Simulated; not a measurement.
Crystal: Ag.

```xyz
1
Lattice="0.0000 2.0427 2.0427 2.0427 0.0000 2.0427 2.0427 2.0427 0.0000" Properties=species:S:1:pos:R:3 pbc="T T T"
Ag    0.0000    0.0000    0.0000
```

Base run:

| Quantity | Value |
| --- | --- |
| Program | unnamed code |
| Functional | PBEsol |
| Potentials or basis | all-electron LAPW, scalar-relativistic |
| Cutoff | 240 eV (chosen from the basis error) |
| Basis error allowed | 0.001 eV/atom |
| k mesh | 11 × 11 × 11 |
| Occupations | fermi-dirac, width 0.05 eV |
| Spin | no spin polarisation |

Its results: pressure -2.9 GPa.

Problem. The run is repeated on the same cell with these changes: functional from PBEsol to r2SCAN. What comes out?

Solution. Pressure 1.2 GPa.

Of two timed runs behind this, the shorter took 3.4 s of wall time and the longer 4.4 s, on one thread of Intel Xeon 6975P-C (Granite Rapids) or Intel Xeon Platinum 8488C (Sapphire Rapids). Shared hosts; development build.
